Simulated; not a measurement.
TiTe: relaxation of cell and atoms with PBE

TiTe:

```
Te Ti
1.0
     3.84200    0.00000    0.00000
    -1.92100    3.32727    0.00000
     0.00000    0.00000    6.40300
Te Ti
2 2
Cartesian
  1.9210 1.1091 4.8022
  0.0000 2.2182 1.6007
  0.0000 0.0000 3.2015
  0.0000 0.0000 0.0000
```

```json
{
 "Program": "unnamed code",
 "Task": "relaxation of cell and atoms",
 "Functional": "PBE",
 "Potentials or basis": "built-in PAW",
 "Cutoff": "420 eV (not typed: the program's choice for these potentials)",
 "k mesh": "8 × 8 × 4",
 "Occupations": "fermi-dirac, width 0.05 eV",
 "Spin": "no spin polarisation"
}
```

```json
{
  "Relaxed volume": "21.39 Å³/atom",
  "Relaxed cell": "a = 3.690 Å, b = 3.690 Å, c = 7.255 Å, α = 90.00°, β = 90.00°, γ = 120.00°",
  "Space group after relaxing (to 0.05 Å)": "P6_3/mmc (No. 194)",
  "Energy gained by relaxing": "84.7 meV/atom",
  "Ionic steps": "9",
  "Pressure after relaxing": "0.0 GPa",
  "Band gap on the k mesh": "none (metal or under the smearing width)"
}
```

The path:
```tsv
step	energy change (eV)	largest force (eV/Å)	volume (Å³)
1	0.0000	0.0000	81.85
2	-0.1908	0.0000	88.98
3	-0.2952	0.0000	87.63
4	-0.3244	0.0000	84.90
5	-0.3324	0.0000	85.65
6	-0.3325	0.0000	85.54
7	-0.3383	0.0000	85.54
8	-0.3386	0.0000	85.58
9	-0.3386	0.0000	85.58
```

Final structure:
```
CELL_PARAMETERS angstrom
3.69049 0.00000 0.00000
-1.84525 3.19606 0.00000
0.00000 0.00000 7.25528
ATOMIC_POSITIONS crystal
Te 0.66667 0.33333 0.75000
Te 0.33333 0.66667 0.25000
Ti 0.00000 0.00000 0.50000
Ti 0.00000 0.00000 0.00000
```

Levels at points of the mesh, in eV from the Fermi level:
```tsv
k point	band 26	band 27	band 28	band 29	band 30	band 31
(0.00, 0.00, 0.00)	-0.16	-0.16	-0.08	-0.08	-0.04	-0.04
(0.00, 0.00, -0.50)	-1.90	0.07	0.07	0.24	0.24	0.24
(0.00, -0.50, 0.00)	-2.09	-1.51	-0.75	0.41	1.17	1.29
(0.00, -0.50, -0.50)	-2.74	-1.02	-1.02	1.22	1.22	1.31
```

Run time: 29 s on 2 threads of Arm Neoverse V1 (shared host), peak memory 0.41 GiB.

Caveat: the plane-wave basis is chosen anew once the cell has moved, so the energies of steps on either side of that aren't comparable. Zero-point motion and thermal expansion aren't in these numbers.
